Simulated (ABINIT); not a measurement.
Write the native input for ABINIT 10.8.3 (patched build) that does the following.

```yaml
Task: single point
Functional: PBE
Potentials_or_basis: JTH PAW PBE v2.0
Cutoff: 707 eV
k_mesh: 11 × 11 × 11
Occupations: fermi-dirac, width 0.05 eV
Spin: no spin polarisation
Fine-grid_cutoff: 1306.15 eV
```

The structure of GaN lies in POSCAR:

```
GaN
1.0
    0.1762338800      2.1539029300      2.1171775100
    2.4553356000      0.1589258100      2.1344855800
    2.4741068700      2.1899822700      0.1401545300
Ga N
1 1
Direct
    0.9615268000      0.0024705200      0.0485925200  Ga
    0.7884732000      0.7475294800      0.7014074800  N
```

The cell comes from a database or a generator and needn't be the stable form of this composition.

The input as run:

run.abi

```
# Pseudopotentials
pp_dirpath "./"
pseudos "Ga.GGA_PBE-JTH.xml, N.GGA_PBE-JTH.xml"

# Structure
structure "poscar:POSCAR"
natom 2
chkprim 0
chksymtnons 0
tolsym 1.0e-6

# Plane-wave basis
ecut 26.0
pawecutdg 48.0
pawxcdev 0
pawovlp 30

# k points
kptopt 1
ngkpt 11 11 11
nshiftk 1
shiftk 0.0 0.0 0.0

# Exchange and correlation
ixc 11

# Bands and occupations
nband 13
occopt 3
tsmear 0.00183747

# SCF cycle
nstep 100
tolvrs 1.0e-9

# Output
iomode 3
prtwf 0
prteig 0
prtebands 0
enunit 1
prtden 1
prtvha 1
prtvclmb 1
prtpot 1
```

Potentials or basis: JTH PAW PBE v2.0.

The run is started by

```bash
$ abinit run.abi > log 2>&1
```

It gave:

| Quantity | Value |
| --- | --- |
| Pressure | 55.9 GPa |
| Largest force | 8.357 eV/Å |
| Band gap on the k mesh | 1.72 eV, direct |

Caveat: so large a pressure means that the cell lies far from this level's equilibrium, or that cutoff or potentials fall short; forces of over 1 eV/Å show positions far from the minimum, so gaps and moduli don't describe the material at rest; the atomic spheres overlap.

Run time: 4.7 min on 1 thread of Arm Neoverse V1, on a shared host, peak memory 0.37 GiB.
